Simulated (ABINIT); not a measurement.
CsI:

```
Cs I
1.0
     4.56670    0.00000    0.00000
     0.00000    4.56670    0.00000
     0.00000    0.00000    4.56670
Cs I
1 1
Direct
  0.00000 0.00000 0.00000
  0.50000 0.50000 0.50000
```

Base run:

```yaml
Program: ABINIT 10.8.3 (patched build)
Functional: r2SCAN
Potentials_or_basis: JTH PAW PBE v2.0
Cutoff: 653 eV
k_mesh: 6 × 6 × 6
Occupations: fermi-dirac, width 0.05 eV
Spin: no spin polarisation
```

Its results: band gap on the k mesh 4.60 eV, indirect (least direct gap 4.69 eV); pressure 0.3 GPa.

Q: The run is repeated on the same cell with these changes: potentials or basis from JTH PAW PBE v2.0 to SG15 NC PBE v1.2; cutoff from 653 eV to 1143 eV; valence electrons from 16 to 26. What comes out?

A: Band gap on the k mesh 4.55 eV, indirect (least direct gap 4.63 eV); pressure 0.2 GPa.

Caveats: spin-orbit coupling is left out, which moves the levels of the heavy elements; the PAW data sets were made with another functional, which shifts forces and pressure a little (some runs); the potentials were made for another functional, which shifts forces and pressure (some runs).

Of two timed runs behind this (r2SCAN band structure; inputs of 2 atoms), the shorter took 42 s of wall time and the longer 2.7 min, on 4 MPI ranks of Arm Neoverse V2. Launch command: `mpirun --bind-to none -np 4 abinit run.abi > log 2>&1`. The hosts were shared with other jobs.
